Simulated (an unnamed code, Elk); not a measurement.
Density of states of TlF

```cif
data_structure
_symmetry_space_group_name_H-M 'P 1'
_symmetry_Int_Tables_number 1
_cell_length_a 4.0976
_cell_length_b 3.9937
_cell_length_c 3.7758
_cell_angle_alpha 63.586
_cell_angle_beta 60.797
_cell_angle_gamma 55.616
_cell_volume 43.27
loop_
_atom_site_label
_atom_site_type_symbol
_atom_site_fract_x
_atom_site_fract_y
_atom_site_fract_z
_atom_site_occupancy
Tl1 Tl 0.00000 0.00000 0.00000 1
F1 F 0.50000 0.50000 0.50000 1
```

The runs use the primitive cell with vectors (0.000, 2.748, 3.040), (2.590, 0.000, 3.040), (2.590, 2.748, 0.000) Å, to which the k mesh refers.

The cell comes from COD entry 1010462, which wasn't checked; take it as a given geometry. It is an old determination, and later ones may differ.

Spin–orbit coupling is left out, though it moves levels of the heavy atoms by tenths of an eV or more.

Level of theory: Elk 11.2.3 with local patches, DFT, PBE, all-electron APW+lo, Dirac cores, scalar-relativistic bands.

The runs use a Γ-centred 8×8×8 k mesh, Fermi–Dirac smearing of 0.0272 eV, R·Kmax = 8 on the mean sphere radius, lmax = 10, no spin polarisation; the unnamed code's LAPW agrees with Elk's plain run of this crystal within 0.15 eV in the gap (where the two part, Elk's levels and gaps are left out).

States per eV and cell, averaged over 0.4 eV, from -9.8 to 5.8 eV, with energies (bin centres) from the valence-band top; empty bins are left out. The partial columns, the largest 3 alone, are parts inside the muffin-tin spheres by angular momentum, or the part between the spheres (interstitial), summed over atoms of an element.

| E (eV) | total | Tl d | F p | interstitial |
| --- | --- | --- | --- | --- |
| -9.7 | 13.08 | 12.47 | 0.06 | 0.53 |
| -9.3 | 12.82 | 12.28 | 0.05 | 0.47 |
| -9.0 | 0.05 | 0.04 | 0.00 | 0.00 |
| -5.5 | 0.46 | 0.01 | 0.12 | 0.15 |
| -5.1 | 2.00 | 0.04 | 0.56 | 0.64 |
| -4.7 | 1.60 | 0.03 | 0.53 | 0.48 |
| -4.3 | 0.87 | 0.01 | 0.36 | 0.25 |
| -3.9 | 0.25 | 0.00 | 0.12 | 0.07 |
| -3.6 | 0.84 | 0.01 | 0.60 | 0.18 |
| -3.2 | 2.90 | 0.04 | 2.19 | 0.54 |
| -2.8 | 4.88 | 0.09 | 3.91 | 0.77 |
| -2.4 | 1.88 | 0.04 | 1.53 | 0.27 |
| -2.0 | 0.38 | 0.00 | 0.22 | 0.07 |
| -1.6 | 0.74 | 0.01 | 0.38 | 0.13 |
| -1.2 | 1.21 | 0.01 | 0.60 | 0.19 |
| -0.9 | 1.46 | 0.01 | 0.73 | 0.22 |
| -0.5 | 1.05 | 0.01 | 0.54 | 0.14 |
| -0.1 | 0.21 | 0.00 | 0.11 | 0.03 |
| 2.2 | 0.05 | 0.00 | 0.00 | 0.03 |
| 2.6 | 0.23 | 0.00 | 0.01 | 0.14 |
| 3.0 | 0.55 | 0.00 | 0.05 | 0.32 |
| 3.4 | 1.15 | 0.01 | 0.13 | 0.64 |
| 3.8 | 1.12 | 0.01 | 0.12 | 0.62 |
| 4.1 | 0.85 | 0.01 | 0.10 | 0.46 |
| 4.5 | 0.59 | 0.00 | 0.06 | 0.31 |
| 4.9 | 0.66 | 0.01 | 0.07 | 0.35 |
| 5.3 | 0.92 | 0.01 | 0.10 | 0.49 |
| 5.7 | 1.03 | 0.02 | 0.10 | 0.55 |

**Question.** Which of the resolved shells contributes most in the top eV of the valence band?

**Answer.** F p, with 51 % of all states there; Tl s follows with 32 %.

**Question.** Where is the centre of the filled Tl d states between -14 eV and the top of the filled states?

**Answer.** -9.46 eV from the valence-band top.

Wall time of the runs with 2 atoms in the input: unnamed code, 46 s on one thread (processor not recorded). Some hosts were shared, and the unnamed code was a development build.
